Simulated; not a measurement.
Predict the output of the script below (the DFT code, driven from Python).

`elastic_cah2o2.py`:
```python
from dataclasses import replace
import logging
import sys
import warnings

import dft as az
import numpy as np

logging.basicConfig(stream=sys.stdout, format="%(levelname)s %(message)s")
log = logging.getLogger("calc")
log.setLevel(logging.INFO)

CUTOFF = 510
MESH = (12, 12, 6)


def main() -> None:
    warnings.simplefilter("ignore", az.DeckWarning)

    vectors = np.array([
        [3.589, 0.0, 0.0],
        [-1.7945, 3.108165, 0.0],
        [0.0, 0.0, 4.911],
    ])
    system = (
        az.Lattice.of(vectors)
        .atom("Ca", (0.0, 0.0, 0.0))
        .atom("H", (1 / 3, 2 / 3, 0.5715))
        .atom("H", (2 / 3, 1 / 3, 0.4285))
        .atom("O", (1 / 3, 2 / 3, 0.7659))
        .atom("O", (2 / 3, 1 / 3, 0.2341))
    )

    base = (
        system.calculation()
        .functional(az.Functional.LDA)
        .pseudopotentials("paw")
        .basis(CUTOFF)
        .occupations(az.OccupationsMethod.FIXED)
        .kpoints(*MESH)
    )
    rest = base.relax(cell=True).run(threads=1, pin="off").lattice
    relaxed = az.Crystal(lattice=az.Lattice.of(rest.cell_ang))
    for site in rest.sites:
        relaxed = relaxed.atom(site.symbol, site.position_frac)
    base = replace(base, crystal=relaxed)
    log.info("relaxed volume {:.3f} A^3".format(abs(np.linalg.det(rest.cell_ang))))
    done = base.elastic(az.ElasticMode.CLAMPED_ION, amplitude=0.003).run(threads=1, pin="off")
    elastic = done.elastic

    print(np.array2string(np.round(elastic.c_gpa, 1) + 0.0, suppress_small=True))
    print("Voigt stress of the unstrained cell (GPa, tension positive):", np.round(elastic.sigma0_gpa, 3) + 0.0)
    print("smallest eigenvalue of C:", round(elastic.stability.min_eigenvalue_gpa, 1), "GPa; tensor positive definite:", elastic.stability.min_eigenvalue_gpa > 0)
    if elastic.stability.min_eigenvalue_gpa > 0:
        m = elastic.moduli
        anisotropy = 5 * m.g_voigt_gpa / m.g_reuss_gpa + m.k_voigt_gpa / m.k_reuss_gpa - 6
        log.info(f"Voigt K {m.k_voigt_gpa:.1f} G {m.g_voigt_gpa:.1f}; Reuss K {m.k_reuss_gpa:.1f} G {m.g_reuss_gpa:.1f}; universal anisotropy index {anisotropy:.3f}")


if __name__ == "__main__":
    main()
```

```console
$ python elastic_cah2o2.py
INFO relaxed volume 48.942 A^3
[[155.4  51.8  48.6  21.3   0.    0. ]
 [ 51.8 155.4  48.6 -21.3   0.    0. ]
 [ 48.6  48.6 385.5   0.    0.    0. ]
 [ 21.3 -21.3   0.   57.5   0.    0. ]
 [  0.    0.    0.    0.   57.5  21.3]
 [  0.    0.    0.    0.   21.3  51.8]]
Voigt stress of the unstrained cell (GPa, tension positive): [ 0.003  0.003 -0.002  0.     0.     0.   ]
smallest eigenvalue of C: 33.1 GPa; tensor positive definite: True
INFO Voigt K 110.5 G 69.8; Reuss K 95.9 G 52.4; universal anisotropy index 1.819
```

Notes:
- With fixed filling the reported Fermi level is the top filled level among the k-points of the SCF.
- A positive definite tensor excludes instabilities under uniform strain alone; phonons elsewhere in the zone can still be imaginary.
- These are clamped-ion constants: where atoms have free coordinates under strain, the relaxed-ion ones can be far smaller or negative, so this tensor doesn't settle whether the crystal is stable.
- The starting cell is as deposited in a crystallographic database; the results hold for this polymorph, which needn't be the stable one.
- The constants belong to the cell that was strained; where it wasn't relaxed first it may be under stress.
- Run time: 100 s on 1 thread of Intel(R) Xeon(R) Platinum 8488C (Sapphire Rapids), on a shared host, peak memory 0.63 GiB.
